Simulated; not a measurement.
## Na2SO4: 17O NMR of the central transition

Cell: a structure deposited in the COD, its atoms then relaxed with PBE in this cell.

```cif
data_Na2SO4
_symmetry_space_group_name_H-M 'Cmcm'
_symmetry_Int_Tables_number 63
_cell_length_a 5.5900
_cell_length_b 8.9300
_cell_length_c 6.9800
_cell_angle_alpha 90.000
_cell_angle_beta 90.000
_cell_angle_gamma 90.000
loop_
_atom_site_label
_atom_site_type_symbol
_atom_site_symmetry_multiplicity
_atom_site_Wyckoff_symbol
_atom_site_fract_x
_atom_site_fract_y
_atom_site_fract_z
Na1 Na 4 c 0.5000 0.6885 0.2500
Na3 Na 4 b 0.5000 0.0000 0.0000
S S 4 c 0.5000 0.3505 0.2500
O7 O 8 g 0.7820 0.9493 0.2500
O11 O 8 f 0.5000 0.2544 0.0764
```

One atom of each set is listed; the run and its k-mesh use a cell of 14 atoms with edges of 5.27, 5.27, 6.98 Å.

Method: Kohn–Sham DFT, PBE, plane waves and PAW, scalar-relativistic, 420 eV cutoff, Γ-centred 5×5×4 k-points, Fermi–Dirac smearing 0.02 eV.

17O has I = 5/2 and Q = -25.58 mb (Pyykkö 2018); at 21.1 T its Larmor frequency is ν₀ = 121.8 MHz. Only the quadrupole interaction is simulated: positions count from each site's isotropic chemical shift, and J coupling is left out, as are shift anisotropy and dipolar coupling, which fast spinning averages.

Task: What does the 17O spectrum (fast magic-angle spinning) show for each site?

Result: 

```json
{"site": "O7", "first shell": "1 S at 1.50 Å; also 4 Na at 2.39–2.81 Å", "C_Q (MHz)": "-8.36", "η": "0.08", "P_Q (MHz)": "8.37", "δ_QIS (ppm)": "-28.3", "breadth (kHz)": "7.58"}
{"site": "O11", "first shell": "1 S at 1.48 Å; also 4 Na at 2.33–3.10 Å", "C_Q (MHz)": "-8.32", "η": "0.03", "P_Q (MHz)": "8.32", "δ_QIS (ppm)": "-28.0", "breadth (kHz)": "7.37"}
```

δ_QIS = −(ν_Q²/30ν₀²)[I(I+1) − 3/4](1 + η²/3) × 10⁶ ppm with ν_Q = 3|C_Q|/[2I(2I−1)]; it falls as 1/B₀² in ppm, and the breadth as 1/B₀ in kHz.

At O7 and O11 V_zz points along its bond to S (within 1°) in each case.

A run of the calculation behind this (14 atoms in its input) took 67 s (wall time) on one thread of Arm Neoverse V1. Launch command: `dft run input.yaml --threads 1 --pin off --max-ram 2560MiB --backend cpu --events-out ev --progress --plain --runs-dir out`. The host was shared, so the time is rough. The program was a development build.
